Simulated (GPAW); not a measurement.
# NaAlO3 (Pm-3m) in GPAW: further runs, part 2 of 2

GPAW 26.7.0. Earlier steps stand in the parts before.

## (3) Relaxation of cell and atoms, PBEsol, target pressure 30 GPa, at which the enthalpy is minimised

run.py reads:

```python
from ase import Atoms
from ase.filters import FrechetCellFilter
from ase.io import write
from ase.optimize import BFGS
from ase.units import GPa
from gpaw import GPAW, PW, setup_paths

setup_paths.insert(0, '.')

atoms = Atoms(['Al', 'Na', 'O', 'O', 'O'],
              cell=[[3.75438, 0.0, 0.0],
                    [0.0, 3.75438, 0.0],
                    [0.0, 0.0, 3.75438]],
              scaled_positions=[[0.5, 0.5, 0.5],
                                [0.0, 0.0, 0.0],
                                [0.0, 0.5, 0.5],
                                [0.5, 0.0, 0.5],
                                [0.5, 0.5, 0.0]],
              pbc=True)

calc = GPAW(mode=PW(800),
            xc='PBEsol',
            kpts={'size': (7, 7, 7), 'gamma': True},
            occupations={'name': 'fermi-dirac', 'width': 0.05},
            nbands=27,
            convergence={'density': 1e-05, 'forces': 0.0001},
            maxiter=150,
            txt='gpaw.txt')
atoms.calc = calc
opt = BFGS(FrechetCellFilter(atoms, scalar_pressure=30 * GPa), trajectory='relax.traj', logfile='-')
done = opt.run(fmax=0.02, steps=60)
calc.write('gs.gpw')
write('result.traj', atoms)
print('Converged:', done)
print('Cell:', atoms.cell.cellpar().round(4))
print('Volume:', round(atoms.get_volume(), 4))
print(atoms.get_scaled_positions().round(5))
```

Potentials or basis: PAW data sets generated in the run's folder for this functional, pw.

Run with:

```
gpaw-setup -f PBEsol Al Na O
OMP_NUM_THREADS=1 python run.py
```

gpaw.txt:

```text
__  _  _
 | _ |_)|_||  |
 |__||  | ||/\| - 26.7.0

Input parameters:
  mode=PW(ecut=800.0),
  convergence={'density': 1e-05, 'forces': 0.0001},
  kpts=MonkhorstPack(size=(7, 7, 7), gamma=True),
  maxiter=150,
  nbands=27,
  occupations=Occupations(name='fermi-dirac', width=0.05),
  xc=XC(name='PBEsol')

Diagonalizing LCAO Hamiltonian
Converting LCAO to pw mode
   .--------.
  /|        |
 * |        |
 | |        |
 |O|  Al    |
 | .-O------.
 |/   O    /
 Na-------*

Atoms  # Å, Bohr magnetons
|   | symbol |        x |        y |        z |    initial magnetic moments |
|---|--------|----------|----------|----------|-----------------------------|
| 0 |     Al | 1.877190 | 1.877190 | 1.877190 | ( 0.0000,  0.0000,  0.0000) |
| 1 |     Na | 0.000000 | 0.000000 | 0.000000 | ( 0.0000,  0.0000,  0.0000) |
| 2 |      O | 0.000000 | 1.877190 | 1.877190 | ( 0.0000,  0.0000,  0.0000) |
| 3 |      O | 1.877190 | 0.000000 | 1.877190 | ( 0.0000,  0.0000,  0.0000) |
| 4 |      O | 1.877190 | 1.877190 | 0.000000 | ( 0.0000,  0.0000,  0.0000) |

Unit cell  # Å
| periodic |        x |        y |        z |  lengths |    angles |
|----------|----------|----------|----------|----------|-----------|
|      yes | 3.754380 | 0.000000 | 0.000000 | 3.754380 | 90.000000 |
|      yes | 0.000000 | 3.754380 | 0.000000 | 3.754380 | 90.000000 |
|      yes | 0.000000 | 0.000000 | 3.754380 | 3.754380 | 90.000000 |

Number of symmetries: 48
Symmetry operations  # r_c * U_cc + t_c -> r_c
|    | kind |            matrix            |
|----|------|------------------------------|
|  0 |  E   |  1, 0, 0,  0, 1, 0,  0, 0, 1 |
|  1 |  σ   |  1, 0, 0,  0, 1, 0,  0, 0,-1 |
|  2 |  σ   |  1, 0, 0,  0, 0, 1,  0, 1, 0 |
|  3 |  C4  |  1, 0, 0,  0, 0, 1,  0,-1, 0 |
|  4 |  C4  |  1, 0, 0,  0, 0,-1,  0, 1, 0 |
|  5 |  σ   |  1, 0, 0,  0, 0,-1,  0,-1, 0 |
|  6 |  σ   |  1, 0, 0,  0,-1, 0,  0, 0, 1 |
|  7 |  C2  |  1, 0, 0,  0,-1, 0,  0, 0,-1 |
|  8 |  σ   |  0, 1, 0,  1, 0, 0,  0, 0, 1 |
|  9 |  C2  |  0, 1, 0,  1, 0, 0,  0, 0,-1 |
| 10 |  C3  |  0, 1, 0,  0, 0, 1,  1, 0, 0 |
| 11 |  S6  |  0, 1, 0,  0, 0, 1, -1, 0, 0 |
| 12 |  S6  |  0, 1, 0,  0, 0,-1,  1, 0, 0 |
| 13 |  C3  |  0, 1, 0,  0, 0,-1, -1, 0, 0 |
| 14 |  C4  |  0, 1, 0, -1, 0, 0,  0, 0, 1 |
| 15 |  S4  |  0, 1, 0, -1, 0, 0,  0, 0,-1 |
| 16 |  C3  |  0, 0, 1,  1, 0, 0,  0, 1, 0 |
| 17 |  S6  |  0, 0, 1,  1, 0, 0,  0,-1, 0 |
| 18 |  σ   |  0, 0, 1,  0, 1, 0,  1, 0, 0 |
| 19 |  C4  |  0, 0, 1,  0, 1, 0, -1, 0, 0 |
| 20 |  C2  |  0, 0, 1,  0,-1, 0,  1, 0, 0 |
| 21 |  S4  |  0, 0, 1,  0,-1, 0, -1, 0, 0 |
[... 239 lines left out ...]
No gap
No difference between direct/indirect transitions

Stress tensor  # eV/Ang^3
|        x |        y |        z |
|----------|----------|----------|
| 0.026002 | 0.000000 | 0.000000 |
| 0.000000 | 0.026002 | 0.000000 |
| 0.000000 | 0.000000 | 0.026002 |

Forces  # eV/Ang
|       x |       y |       z |
|---------|---------|---------|
| 0.00000 | 0.00000 | 0.00000 |  # Al   0
| 0.00000 | 0.00000 | 0.00000 |  # Na   1
| 0.00000 | 0.00000 | 0.00000 |  # O    2
| 0.00000 | 0.00000 | 0.00000 |  # O    3
| 0.00000 | 0.00000 | 0.00000 |  # O    4

Interpolating wave functions to new cell

        O    Al
            O
             O
       Na

Atoms  # Å, Bohr magnetons
|   | symbol |         x |         y |        z |    initial magnetic moments |
|---|--------|-----------|-----------|----------|-----------------------------|
| 0 |     Al |  1.865124 |  1.865124 | 1.865124 | ( 0.0000,  0.0000,  0.0000) |
| 1 |     Na |  0.000000 |  0.000000 | 0.000000 | ( 0.0000,  0.0000,  0.0000) |
| 2 |      O | -0.000000 |  1.865124 | 1.865124 | ( 0.0000,  0.0000,  0.0000) |
| 3 |      O |  1.865124 | -0.000000 | 1.865124 | ( 0.0000,  0.0000,  0.0000) |
| 4 |      O |  1.865124 |  1.865124 | 0.000000 | ( 0.0000,  0.0000,  0.0000) |

Unit cell  # Å
| periodic |         x |         y |        z |  lengths |    angles |
|----------|-----------|-----------|----------|----------|-----------|
|      yes |  3.730248 | -0.000000 | 0.000000 | 3.730248 | 90.000000 |
|      yes | -0.000000 |  3.730248 | 0.000000 | 3.730248 | 90.000000 |
|      yes |  0.000000 |  0.000000 | 3.730248 | 3.730248 | 90.000000 |

Number of symmetries: 48
Symmetry operations  # r_c * U_cc + t_c -> r_c
|    | kind |            matrix            |
|----|------|------------------------------|
|  0 |  E   |  1, 0, 0,  0, 1, 0,  0, 0, 1 |
|  1 |  σ   |  1, 0, 0,  0, 1, 0,  0, 0,-1 |
|  2 |  σ   |  1, 0, 0,  0, 0, 1,  0, 1, 0 |
|  3 |  C4  |  1, 0, 0,  0, 0, 1,  0,-1, 0 |
|  4 |  C4  |  1, 0, 0,  0, 0,-1,  0, 1, 0 |
|  5 |  σ   |  1, 0, 0,  0, 0,-1,  0,-1, 0 |
|  6 |  σ   |  1, 0, 0,  0,-1, 0,  0, 0, 1 |
|  7 |  C2  |  1, 0, 0,  0,-1, 0,  0, 0,-1 |
|  8 |  σ   |  0, 1, 0,  1, 0, 0,  0, 0, 1 |
|  9 |  C2  |  0, 1, 0,  1, 0, 0,  0, 0,-1 |
| 10 |  C3  |  0, 1, 0,  0, 0, 1,  1, 0, 0 |
| 11 |  S6  |  0, 1, 0,  0, 0, 1, -1, 0, 0 |
| 12 |  S6  |  0, 1, 0,  0, 0,-1,  1, 0, 0 |
| 13 |  C3  |  0, 1, 0,  0, 0,-1, -1, 0, 0 |
| 14 |  C4  |  0, 1, 0, -1, 0, 0,  0, 0, 1 |
| 15 |  S4  |  0, 1, 0, -1, 0, 0,  0, 0,-1 |
| 16 |  C3  |  0, 0, 1,  1, 0, 0,  0, 1, 0 |
| 17 |  S6  |  0, 0, 1,  1, 0, 0,  0,-1, 0 |
| 18 |  σ   |  0, 0, 1,  0, 1, 0,  1, 0, 0 |
| 19 |  C4  |  0, 0, 1,  0, 1, 0, -1, 0, 0 |
| 20 |  C2  |  0, 0, 1,  0,-1, 0,  1, 0, 0 |
| 21 |  S4  |  0, 0, 1,  0,-1, 0, -1, 0, 0 |
[... 851 lines left out ...]
No gap
No difference between direct/indirect transitions

Stress tensor  # eV/Ang^3
|         x |         y |         z |
|-----------|-----------|-----------|
| -0.198597 |  0.000000 |  0.000000 |
|  0.000000 | -0.198597 |  0.000000 |
|  0.000000 |  0.000000 | -0.198597 |

Forces  # eV/Ang
|        x |        y |       z |
|----------|----------|---------|
| -0.00000 |  0.00000 | 0.00000 |  # Al   0
|  0.00000 | -0.00000 | 0.00000 |  # Na   1
|  0.00000 | -0.00000 | 0.00000 |  # O    2
|  0.00000 |  0.00000 | 0.00000 |  # O    3
| -0.00000 |  0.00000 | 0.00000 |  # O    4

Interpolating wave functions to new cell

        O    Al
            O
             O
       Na

Atoms  # Å, Bohr magnetons
|   | symbol |         x |         y |         z |    initial magnetic moments |
|---|--------|-----------|-----------|-----------|-----------------------------|
| 0 |     Al |  1.764792 |  1.764792 |  1.764792 | ( 0.0000,  0.0000,  0.0000) |
| 1 |     Na | -0.000000 | -0.000000 | -0.000000 | ( 0.0000,  0.0000,  0.0000) |
| 2 |      O |  0.000000 |  1.764792 |  1.764792 | ( 0.0000,  0.0000,  0.0000) |
| 3 |      O |  1.764792 |  0.000000 |  1.764792 | ( 0.0000,  0.0000,  0.0000) |
| 4 |      O |  1.764792 |  1.764792 | -0.000000 | ( 0.0000,  0.0000,  0.0000) |
[... 271 lines left out ...]
No gap
No difference between direct/indirect transitions

Stress tensor  # eV/Ang^3
|         x |         y |         z |
|-----------|-----------|-----------|
| -0.186783 |  0.000000 |  0.000000 |
|  0.000000 | -0.186783 |  0.000000 |
|  0.000000 |  0.000000 | -0.186783 |

Forces  # eV/Ang
|        x |       y |       z |
|----------|---------|---------|
| -0.00000 | 0.00000 | 0.00000 |  # Al   0
| -0.00000 | 0.00000 | 0.00000 |  # Na   1
|  0.00000 | 0.00000 | 0.00000 |  # O    2
| -0.00000 | 0.00000 | 0.00000 |  # O    3
|  0.00000 | 0.00000 | 0.00000 |  # O    4

# Writing to gs.gpw (mode='')
```

It took 1.7 min on 1 thread of Arm Neoverse V1, shared host; peak memory 0.25 GiB.

What came out:

```yaml
Free_energy: -29.6064 eV
Relaxed_volume: 8.79 Å³/atom
Relaxed_cell: a = 3.530 Å, b = 3.530 Å, c = 3.530 Å, α = 90.00°, β = 90.00°, γ = 90.00°
Space_group_after_relaxing_to_0.05_Å: Pm-3m (No. 221)
Energy_change_on_relaxing_the_enthalpy_is_what_falls: +116.1 meV/atom
Ionic_steps: 5
Pressure_after_relaxing: 29.9 GPa
Band_gap_on_the_k_mesh: none (metal or under the smearing width)
```

The path:
| step | energy change (eV) | largest force (eV/Å) | pressure (GPa) | volume (Å³) |
| --- | --- | --- | --- | --- |
| 1 | 0.0000 | 0.0000 | -4.17 | 52.92 |
| 2 | -0.0181 | 0.0000 | -1.69 | 51.91 |
| 3 | 0.2654 | 0.0000 | 19.04 | 46.04 |
| 4 | 0.6414 | 0.0000 | 31.82 | 43.66 |
| 5 | 0.5803 | 0.0000 | 29.93 | 43.97 |

Final structure:
```
Al Na O
1.0
     3.52958    0.00000    0.00000
     0.00000    3.52958    0.00000
     0.00000    0.00000    3.52958
Al Na O
1 1 3
Cartesian
  1.7648 1.7648 1.7648
  0.0000 0.0000 0.0000
  0.0000 1.7648 1.7648
  1.7648 0.0000 1.7648
  1.7648 1.7648 0.0000
```

Levels at points of the mesh, in eV from the Fermi level:
```csv
k point,band 12,band 13,band 14,band 15,band 16,band 17
"(0.00, 0.00, 0.00)",-0.64,-0.03,-0.03,-0.03,7.81,11.84
```

Caveat: the real-space grid changes only in steps as the cell moves; the volume moved by over 15 % at a fixed basis, so the end points are rough.
